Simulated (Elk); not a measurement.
**An inverse problem**

Cell vectors (Å):

```
 2.7341  0.0000  0.0000
-1.3671  2.3678  0.0000
 0.0000  0.0000  4.3197
```

```json
{"atom": "X", "a": "0.3333", "b": "0.6667", "c": "0.2500"}
{"atom": "X", "a": "0.6667", "b": "0.3333", "c": "0.7500"}
```

Computed with PBEsol, all-electron APW+lo in Elk 11.2.3 with local patches, scalar-relativistic. k mesh 20×20×12, line width of 0.109 eV, RKmax 7.5.

Independent-particle optical response of a crystal from Kohn-Sham bands on the k mesh, Lorentzian lines, Drude term, no local fields or excitons; Cartesian axes as in the cell vectors.

| Property | Result |
| --- | --- |
| Line width | 0.1088 eV |
| Further gaussian width | 0.3 eV |

```csv
photon energy (eV),dielectric imag xx
1.2,12.98
2.4,31.13
3.6,33.75
4.8,18.36
6,8.87
7.2,4.7
8.4,3.35
9.6,3.72
10.8,4.49
12,3.04
13.2,2.69
14.4,2.38
15.6,2.39
16.8,4.45
18,4.97
19.2,3.55
20.4,2.13
21.6,1.65
22.8,1.33
24,1.31
25.2,0.9
26.4,0.73
27.6,0.62
28.8,0.74
30,0.58
```

Problem. All X atoms are one element. Which one was computed?

Solution. Os; the crystal is Os (P6_3/mmc).

Limits of these numbers: this read-out of Elk was held against a second program or published values on a few crystals only; spectra summed at the mesh points alone; no spin-orbit coupling on heavy atoms.

Time and hardware: a run of the Elk calculation behind this (2 atoms in its input) took 59 s of wall time on one thread of Arm Neoverse V1. Command: `OMP_NUM_THREADS=1 elk`. The host was shared with other jobs.
